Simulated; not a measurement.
What moves the field gradients of NbSbO4?

Cell of run 1: a COD entry (perhaps calculated rather than measured).

Space group Pna2_1 (No. 33); a = 5.5570, b = 4.9320, c = 11.7950 Å.

| site | Wyckoff | site symmetry | x | y | z |
| --- | --- | --- | --- | --- | --- |
| Nb | 4a | 1 | 0.1055 | 0.9917 | 0.0000 |
| Sb | 4a | 1 | 0.4745 | 0.0516 | 0.2484 |
| O9 | 4a | 1 | 0.3697 | 0.2767 | 0.9557 |
| O13 | 4a | 1 | 0.1779 | 0.8345 | 0.8495 |
| O17 | 4a | 1 | 0.4182 | 0.7888 | 0.0582 |
| O21 | 4a | 1 | 0.1529 | 0.1676 | 0.1603 |

One atom of each set is listed.

Relaxed positions (PBE, cell held):

Nb (0.1042, 0.9881, 0.9983)
Sb (0.4642, 0.0422, 0.2464)
O9 (0.3567, 0.2866, 0.9555)
O13 (0.1829, 0.8355, 0.8502)
O17 (0.4269, 0.8020, 0.0618)
O21 (0.1453, 0.1639, 0.1599)

All runs are DFT with the program (plane waves and PAW, scalar-relativistic unless spin–orbit coupling is named, Γ-centred meshes, Fermi–Dirac smearing where given) in this cell.

Run 1: PBE, atoms as given; 420 eV, 4×4×2 k-points, smearing 0.02 eV.
Run 2: PBE, atoms relaxed; 420 eV, 4×4×2 k-points, smearing 0.02 eV.
Run 3: r2SCAN, at the relaxed atoms; 500 eV, 4×4×2 k-points, smearing 0.02 eV.

| run | Nb V_zz (η) | Sb V_zz (η) | O17 V_zz (η) |
| --- | --- | --- | --- |
| 1 | 8.52 (0.61) | -33.0 (0.38) | -1.90 (0.93) |

The results of the other runs, out of order. V_zz in 10²¹ V/m²; 3 of the 6 sets of like atoms are followed.

```csv
result,Nb V_zz (η),Sb V_zz (η),O17 V_zz (η)
A,6.38 (0.64),-32.0 (0.22),-2.13 (0.40)
B,6.42 (0.65),-29.7 (0.22),-2.11 (0.49)
```

**Question.** Which result belongs to which run?

**Answer.** A is run 3, B is run 2. Taken one at a time, the positions of the atoms (as given or relaxed) move the tensors on these sites by up to 6.88 (largest principal value of the change, on Sb), the functional (r2SCAN with its higher cutoff) by 2.36 (Sb).

Without spin–orbit coupling (the program notes it for Nb and Sb) the gradients can shift by some per cent, and by up to a factor of two, as the program warns. With these PAW files V_zz is typically within 2 to 3 % of all-electron values, but misses above 10 % occur on Sb. In runs 1, 3 the atoms aren't at the calculated equilibrium (largest force 0.81, 0.57 eV/Å). The cell isn't the equilibrium one in run 1 (calculated pressure 7 GPa), and the entry's cell may itself be off.

Cost: 3 timed runs behind this (inputs of 24 atoms) needed 93 s to 7.3 min of wall time each, on one thread of Arm Neoverse V2. Launch command: `dft run input.yaml --threads 1 --pin off --max-ram 3072MiB --backend cpu --events-out ev --progress --plain --runs-dir out`. The hosts were shared, and the program was a development build.
